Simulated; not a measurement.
## Co3W at a changed volume — field gradients at the nuclei

The cell is a structure deposited in the COD, relaxed with PBE at fixed cell and then changed (volume scaled by 0.94, ions relaxed).

```cif
data_Co3W
_symmetry_space_group_name_H-M 'P6_3/mmc'
_symmetry_Int_Tables_number 194
_cell_length_a 5.0155
_cell_length_b 5.0155
_cell_length_c 4.0359
_cell_angle_alpha 90.000
_cell_angle_beta 90.000
_cell_angle_gamma 120.000
loop_
_atom_site_label
_atom_site_type_symbol
_atom_site_symmetry_multiplicity
_atom_site_Wyckoff_symbol
_atom_site_fract_x
_atom_site_fract_y
_atom_site_fract_z
Co Co 6 h 0.8382 0.6764 0.2500
W W 2 c 0.3333 0.6667 0.2500
```

One atom of each set is listed.

Level of theory: DFT, PBE, plane waves and PAW, scalar-relativistic, collinear spin, 420 eV cutoff, Γ-centred 11×11×11 k-points, Fermi–Dirac smearing 0.05 eV. Start moments as typed (μB): 2 on each Co, none on the rest.

Conventions: |V_zz| ≥ |V_yy| ≥ |V_xx|, η = (V_xx − V_yy)/V_zz, C_Q = eQV_zz/h.

Co-59: I = 7/2, Q = 420.0 mb. Q values from Pyykkö, Mol. Phys. 116, 1328 (2018).

Task: Give the quadrupolar parameters of the distinct sites.

Result: 

```json
{"site": "Co", "atoms": "6", "first shell": "8 Co at 2.43–2.58 Å, 4 W at 2.51 Å", "V_zz (10²¹ V/m²)": "-1.50", "η": "0.01", "C_Q (MHz)": "-15.3"}
{"site": "W", "atoms": "2", "first shell": "12 Co at 2.51 Å", "V_zz (10²¹ V/m²)": "-4.11", "η": "0.00", "C_Q (MHz)": "–"}
```

An axis of threefold or higher order runs through W, so V_zz lies along it and η is zero.

W has no stable isotope with a ground-state quadrupole moment in the table, so no C_Q is given.

The run finds no gap above 0.1 eV (a metal, or nearly one), so the gradients can move by 10 % or more with the k-mesh. Without spin–orbit coupling the gradients at and beside W can be off by some per cent, at some sites by more. With these PAW files V_zz is typically within 2 to 3 % of all-electron values, but misses above 10 % occur on Co. At this changed cell the PBE pressure is 16 GPa. The run lost most of its start moments on Co; a state with other moments may lie lower. The magnetic order is the one that the run reached from its start moments, not necessarily the measured one (the real compound may not order at all).

The relaxation (3 steps) took 3.4 min of wall time (3.2 min of CPU time) and 1.4 GiB at its peak, on 1 thread of Intel Xeon 6975P-C (Granite Rapids) (x86_64; 16 cores open to the job, memory cap 3.0 GiB, no GPU), a shared host with a load of 0.5 a core.
